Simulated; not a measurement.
## Rb₂Sb₄S₇: field gradients at two levels of theory

Cell: a Materials Project structure (computed, not necessarily an observed phase).

Space group P-1 (No. 2); a = 7.8023, b = 9.6321, c = 11.5363 Å, α = 80.28°, β = 85.44°, γ = 77.11°.

```
site  Wyckoff  site symmetry       x       y       z
 Rb1       2i              1  0.7333  0.3307  0.8879
 Rb2       2i              1  0.5768  0.7342  0.4410
 Sb5       2i              1  0.9721  0.9444  0.6590
 Sb6       2i              1  0.8373  0.4357  0.1845
 Sb7       2i              1  0.2709  0.1375  0.9528
 Sb8       2i              1  0.4981  0.1878  0.2312
 S13       2i              1  0.2003  0.8723  0.8451
 S14       2i              1  0.3567  0.3283  0.0490
 S15       2i              1  0.5506  0.4341  0.2866
 S16       2i              1  0.7782  0.0120  0.4708
 S17       2i              1  0.9778  0.6881  0.6483
 S19       2i              1  0.5477  0.0672  0.8432
 S22       2i              1  0.1351  0.3240  0.7774
```

One atom of each set is listed.

First run. Level of theory: DFT, PBE, plane waves and PAW, scalar-relativistic, 420 eV cutoff, Γ-centred 4×3×3 k-points, Fermi–Dirac smearing 0.02 eV.

| site | V_zz (10²¹ V/m²) | η |
| --- | --- | --- |
| Rb1 | 3.26 | 0.81 |
| Rb2 | -3.87 | 0.40 |
| Sb5 | -22.6 | 0.47 |
| Sb6 | -23.9 | 0.14 |
| Sb7 | -23.6 | 0.24 |
| Sb8 | -24.7 | 0.35 |
| S13 | 11.18 | 0.49 |
| S14 | -13.72 | 0.63 |
| S15 | -12.65 | 0.70 |
| S16 | -12.49 | 0.68 |
| S17 | -15.02 | 0.44 |
| S19 | 11.44 | 0.29 |
| S22 | -13.10 | 0.71 |

Second run. The same atoms and settings, except that the functional is r2SCAN and the cutoff is 500 eV.

Task: What does the second run give?

Result: 

```csv
site,V_zz,η,change of V_zz
Rb1,3.27,0.83,+0.01
Rb2,-4.04,0.42,-0.17
Sb5,-24.5,0.46,-1.97
Sb6,-25.7,0.14,-1.76
Sb7,-25.6,0.24,-2.07
Sb8,-26.8,0.35,-2.11
S13,11.58,0.48,+0.40
S14,-13.75,0.64,-0.03
S15,-12.76,0.73,-0.11
S16,-12.47,0.73,+0.02
S17,-15.14,0.44,-0.12
S19,11.74,0.28,+0.30
S22,-13.35,0.70,-0.25
```

The largest change of V_zz is on Sb8, from -24.7 to -26.8. In per cent, |V_zz| changes by 0 to +5 on Rb, +7 to +9 on Sb, 0 to +4 on S (all sites that start above 0.5).

Without spin–orbit coupling (the program notes it for Rb and Sb) the gradients can shift by some per cent, and by up to a factor of two, as the program warns. With these PAW files V_zz is typically within 2 to 3 % of all-electron values, but misses above 10 % occur on Sb.
For the first run: The largest force is 0.3 eV/Å, so the atoms aren't at the calculated equilibrium and relaxing them would move these values.

Cost: of two timed runs behind this (inputs of 26 atoms), the shorter took 4.6 min of wall time and the longer 22 min, on one thread of Arm Neoverse V1. Launch command: `dft run input.yaml --threads 1 --pin off --max-ram 3072MiB --backend cpu --events-out ev --progress --plain --runs-dir out`. The hosts were shared, so the times are rough. The program was a development build.
